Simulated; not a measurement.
# NaTl: do energies and stresses tell the same story?

Computed with DFT PBEsol, scalar-relativistic, plane waves, PAW.

Settings: cutoff 420 eV, Γ-centred mesh 10×10×10 on the computed 4-atom cell, Gaussian smearing of 0.10 eV; no spin polarisation.

Relaxed cell: Fd-3m, a = 7.476 Å, b = 7.476 Å, c = 7.476 Å, α = 90.00°, β = 90.00°, γ = 90.00°, 4 atoms in the primitive cell.

Energies at zero smearing and pressures from the stress tensor, at volumes with shape and atoms relaxed:
```
V (Å³/atom) E − E(first) (meV/atom) P (GPa)
     24.547                     0.00     1.70
     25.331                    -5.98     0.79
     26.114                    -7.84     0.04
     26.897                    -6.31    -0.59
     27.681                    -1.97    -1.11
```

Check P = −dE/dV between neighbouring volumes, and get the bulk modulus from the pressures alone.

With 1 eV/Å³ = 160.2 GPa:
| middle V (Å³/atom) | −ΔE/ΔV (GPa) | mean P (GPa) |
| --- | --- | --- |
| 24.939 | 1.223 | 1.245 |
| 25.722 | 0.381 | 0.414 |
| 26.506 | -0.313 | -0.277 |
| 27.289 | -0.888 | -0.851 |

The two differ by 0.04 GPa at most. The mean of two end pressures misses the average over a step by about ΔV² P″/12, up to 0.01 GPa here; with that taken off 0.03 GPa remains. The stress is the derivative of the free energy, not of the energy at zero smearing, and with free energies 0.00 GPa remains. Around V = 26.114 Å³/atom, the two neighbours give B = −V ΔP/ΔV = 26.114 × 1.38 / 1.567 = 23.0 GPa, against B0 = 23.0 GPa from the Birch–Murnaghan fit of the energies.

Spin–orbit coupling is left out, which can shift energies with elements as heavy as these.

Wall time of the runs with 4 atoms in the input, where recorded: PBEsol single point (5 runs), 7.8 to 51 s each on one thread of Arm Neoverse V1; PBEsol cell relaxation, 18 s on one thread of Arm Neoverse V2. Launch command: `dft run input.yaml --threads 1 --pin off --max-ram 2560MiB --backend cpu --events-out ev --progress --plain --runs-dir out`. Each time covers all that its run computed. The hosts were shared, and the program was a development build.
